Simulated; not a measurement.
Ca2ZnN2 (started from an entry of an open crystallographic database) at its r2SCAN geometry, run in a plane-wave code at 4 levels of theory. No spin polarisation and no zero-point or thermal motion.

The LDA input:
```yaml
crystal:
  lattice:
    - [-1.7856457891, 1.7856457891, 6.2524417757]
    - [1.7856457891, -1.7856457891, 6.2524417757]
    - [1.7856457891, 1.7856457891, -6.2524417757]
  atoms:
    - { symbol: Ca, position: [0.3369010844, 0.3369010844, 0.0] }
    - { symbol: Ca, position: [0.6630989156, 0.6630989156, 0.0] }
    - { symbol: Zn, position: [0.0, 0.0, 0.0] }
    - { symbol: "N", position: [0.1455383696, 0.1455383696, 0.0] }
    - { symbol: "N", position: [0.8544616304, 0.8544616304, 0.0] }
kpoints:
  mp_grid: { grid: [10, 10, 10] }
  band_path:
    path:
      - [0.0, 0.0, 0.0]
      - [0.0, 0.0, 0.5]
      - [0.25, 0.25, 0.25]
      - [0.0, 0.5, 0.0]
      - [0.5, 0.5, -0.5]
      - [0.2703906619, 0.7296093381, -0.2703906619]
      - [-0.2703906619, 0.2703906619, 0.2703906619]
      - [-0.0407813239, 0.0407813239, 0.5]
      - [0.5, 0.5, -0.0407813239]
      - [0.252604, -0.255208, 0.255208]
    npoints: 1
hamiltonian:
  xc: lda
scf:
  occupations: { method: fixed }
  n_extra_bands: 5
output:
  forces: true
  stress: true
  eigenvalues: true
  write_density: true
  write_potential: true
  elf: true
  volumetric_format: npy
```

Main results, then, where recorded, the levels near the gap in eV from the Fermi energy (columns number the bands from 0), one row a point of the path (Γ, X, P, N, M, S, S₀, R, G, (0.253, -0.255, 0.255)):
```
Crystal: 5 atoms, lattice volume = 79.744 Å³
Symmetry: 16 space group operations
Space group: I4/mmm (ITA 139)
```
```
Basis set: ecut = 420 eV, 1565 PW (Γ), FFT grids on a1−a2, a2, a1+a3
k-points: 102 of 1000
SCF converged after 8 iterations
Free energy (F): -7543.432385 eV
Fermi energy:    7.967424 eV
--- Forces (eV/Å), atoms counted from 1 ---
  atom   1  Ca      0.00000      0.00000    -0.13382
  atom   2  Ca      0.00000      0.00000      0.13382
  atom   3  Zn      0.00000      0.00000      0.00000
  atom   4  N       0.00000      0.00000    -0.08320
  atom   5  N       0.00000      0.00000      0.08320
--- Stress (GPa, compression-positive) ---
       -4.603387       0.000000       0.000000
        0.000000      -4.603387       0.000000
        0.000000       0.000000      -6.302379
  P = ⅓ Tr σ = -5.1697 GPa (-51.697 kbar)
```
```tsv
band_18	band_19	band_20	band_21	band_22	band_23
-0.741	-0.108	-0.108	0.907	2.255	3.697
-1.906	-1.257	-0.848	1.035	2.969	3.099
-1.931	-1.081	-1.081	1.671	1.671	3.384
-2.085	-1.537	-0.974	0.712	3.676	5.090
-0.731	0.000	0.000	2.134	2.706	3.926
-1.746	-1.522	-0.958	0.728	3.770	5.022
-1.746	-1.522	-0.958	0.728	3.770	5.022
-1.930	-1.293	-0.844	1.064	2.843	3.038
-1.930	-1.293	-0.844	1.064	2.843	3.038
-1.779	-1.536	-0.972	0.706	3.722	5.086
```

LDA gives an indirect gap of 0.71 eV, from M to k = (0.253, -0.255, 0.255); the least direct gap is 1.02 eV at Γ.

r2SCAN. Against the first input these blocks differ (the band path and keys that only write files left aside):
```yaml
hamiltonian:
  xc: r2scan
```

```
Basis set: ecut = 500 eV, 2027 PW (Γ), FFT grids on a1−a2, a2, a1+a3
k-points: 102 of 1000
SCF converged after 8 iterations
Free energy (F): -7742.988407 eV
Fermi energy:    8.140881 eV
--- Forces (eV/Å), atoms counted from 1 ---
  atom   1  Ca      0.00000      0.00000    -0.00088
  atom   2  Ca      0.00000      0.00000      0.00088
  atom   3  Zn      0.00000      0.00000      0.00000
  atom   4  N       0.00000      0.00000      0.00039
  atom   5  N       0.00000      0.00000    -0.00039
--- Stress (GPa, compression-positive) ---
       -0.003714       0.000000       0.000000
        0.000000      -0.003714       0.000000
        0.000000       0.000000      -0.005688
  P = ⅓ Tr σ = -0.0044 GPa (-0.044 kbar)
```
```tsv
band_18	band_19	band_20	band_21	band_22	band_23
-0.768	-0.110	-0.110	1.254	2.840	4.279
-1.884	-1.261	-0.859	1.433	3.426	3.529
-1.905	-1.080	-1.080	2.069	2.069	3.872
-2.083	-1.554	-0.957	1.015	4.083	5.713
-0.767	0.000	0.000	2.705	3.051	4.451
-1.736	-1.540	-0.941	1.034	4.177	5.644
-1.736	-1.540	-0.941	1.034	4.177	5.644
-1.907	-1.295	-0.853	1.463	3.201	3.599
-1.907	-1.295	-0.853	1.463	3.201	3.599
-1.767	-1.553	-0.955	1.009	4.128	5.702
```

r2SCAN gives an indirect gap of 1.01 eV, from M to k = (0.253, -0.255, 0.255); the least direct gap is 1.36 eV at Γ. The mean stress is close to zero (0.00 GPa).

HSE06. Against the first input these blocks differ (the band path and keys that only write files left aside):
```yaml
kpoints:
  mp_grid: { grid: [6, 6, 6] }
hamiltonian:
  xc: hse06
```

```
Basis set: ecut = 420 eV, 1565 PW (Γ), FFT grids on a1+a3, a2+a3, a3
k-points: 30 of 216
Exchange kernel: α = 0.2500, screened, ω = 0.2079 Å⁻¹, Wigner–Seitz truncation, v(0) = 1046.4514 eV·Å³, q-mesh 6×6×6
hybrid outer 1: dexx = +2.619e-2 eV, tail = 6.64e-5 eV
hybrid outer 2: dexx = +1.861e-6 eV, tail = 2.05e-8 eV, Δε = 2.85e-3 eV, ΔF = 8.97e-3 eV/Å
hybrid SCF converged: 2 outer / 14 inner (+4 warm-up)
Free energy (F): -7725.239402 eV
Fermi energy:    7.660189 eV
--- Forces (eV/Å), atoms counted from 1 ---
  atom   1  Ca      0.00000      0.00000    -0.13862
  atom   2  Ca      0.00000      0.00000      0.13862
  atom   3  Zn      0.00000      0.00000      0.00000
  atom   4  N       0.00000      0.00000      0.00038
  atom   5  N       0.00000      0.00000    -0.00038
--- Stress (GPa, compression-positive) ---
        0.249051       0.000000       0.000000
        0.000000       0.249051       0.000000
        0.000000       0.000000       1.513805
  P = ⅓ Tr σ = 0.6706 GPa (6.706 kbar)
```
```tsv
band_18	band_19	band_20	band_21	band_22	band_23
-0.759	-0.136	-0.136	1.831	3.652	5.130
-1.863	-1.437	-0.979	2.141	4.196	4.338
-1.884	-1.220	-1.220	2.803	2.803	4.441
-2.086	-1.595	-1.016	1.651	4.927	6.717
-0.785	0.000	0.000	3.484	3.753	5.458
-1.804	-1.582	-0.998	1.669	5.017	6.680
-1.804	-1.582	-0.998	1.669	5.017	6.680
-1.891	-1.468	-0.972	2.174	3.902	4.499
-1.891	-1.468	-0.972	2.174	3.902	4.499
-1.829	-1.594	-1.014	1.647	4.955	6.742
```

With HSE06 the valence top lies at M and the conduction bottom at k = (0.253, -0.255, 0.255), 1.65 eV higher; the smallest vertical gap, at Γ, is 1.97 eV. With the atoms held, the mean pressure is +0.7 GPa (compression positive). The stress of a hybrid is loosely converged here.

Question: Another run on the same cell gave
```
Basis set: ecut = 420 eV, 1565 PW (Γ), FFT grids on a1+a3, a2+a3, a3
k-points: 30 of 216
hybrid outer 1: dexx = +1.001e-2 eV, tail = 1.33e-5 eV
hybrid outer 2: dexx = +3.137e-7 eV, tail = 2.89e-9 eV, Δε = 2.02e-3 eV, ΔF = 2.18e-3 eV/Å
hybrid SCF converged: 2 outer / 13 inner (+3 warm-up)
Free energy (F): -7725.268539 eV
Fermi energy:    7.681255 eV
--- Forces (eV/Å), atoms counted from 1 ---
  atom   1  Ca      0.00000      0.00000    -0.08298
  atom   2  Ca      0.00000      0.00000      0.08298
  atom   3  Zn      0.00000      0.00000      0.00000
  atom   4  N       0.00000      0.00000      0.08136
  atom   5  N       0.00000      0.00000    -0.08136
--- Stress (GPa, compression-positive) ---
        0.637675       0.000000       0.000000
        0.000000       0.637675       0.000000
        0.000000       0.000000       1.949149
  P = ⅓ Tr σ = 1.0748 GPa (10.748 kbar)
```
```tsv
band_18	band_19	band_20	band_21	band_22	band_23
-0.755	-0.131	-0.131	1.938	3.633	5.103
-1.879	-1.392	-0.936	2.201	4.265	4.395
-1.900	-1.181	-1.181	2.862	2.862	4.532
-2.092	-1.590	-1.015	1.763	4.946	6.627
-0.774	0.000	0.000	3.480	3.848	5.398
-1.791	-1.576	-0.998	1.780	5.037	6.579
-1.791	-1.576	-0.998	1.780	5.037	6.579
-1.906	-1.425	-0.930	2.233	3.986	4.468
-1.906	-1.425	-0.930	2.233	3.986	4.468
-1.819	-1.589	-1.013	1.758	4.979	6.643
```
Which level of theory and mesh gave it?

Answer: It is DDH-PBE0, judged by the exchange loop and the size of the gap (a near hybrid could fit too), on 6×6×6; the blocks that differ from the first input, but for the band path:
```yaml
crystal:
  host: atoms
kpoints:
  mp_grid: { grid: [6, 6, 6] }
hamiltonian:
  xc:
    exchange: pbe
    correlation: pbe
    exx: { coeff: inverse_dielectric }
```
The DDH-PBE0 gap is indirect, 1.76 eV (M to k = (0.253, -0.255, 0.255)), below the direct gap of 2.07 eV at Γ. With the atoms held, the mean pressure is +1.1 GPa (compression positive). The stress of a hybrid is loosely converged here.

Small level splittings and stresses of the hybrids carry the error of their coarser meshes.

Totals of different functionals can't be compared.

Cost: 8 timed runs behind this (inputs of 5 atoms) took 8.5 s to 3 min of wall time each (median 48 s), on 2 threads of AMD EPYC 7R13 (Zen 3), plus one NVIDIA H100 GPU for 2 of the runs. For example: LDA single point, 8.5 s on 2 threads; PBE band structure, 9.3 s on 2 threads; r2SCAN single point, 20 s on 2 threads; PBE relaxation, 31 s on 2 threads; r2SCAN relaxation, 66 s on 2 threads; HSE06 single point, 2.1 min on one NVIDIA H100 GPU, with 2 threads. Launch command of the longest: `dft run input.yaml --threads 2 --pin off --max-ram 29491MiB --backend cpu --events-out ev --progress --plain --runs-dir out`. The times give a sense of scale, and aren't a controlled comparison. The machines were shared, and the program was a development build.
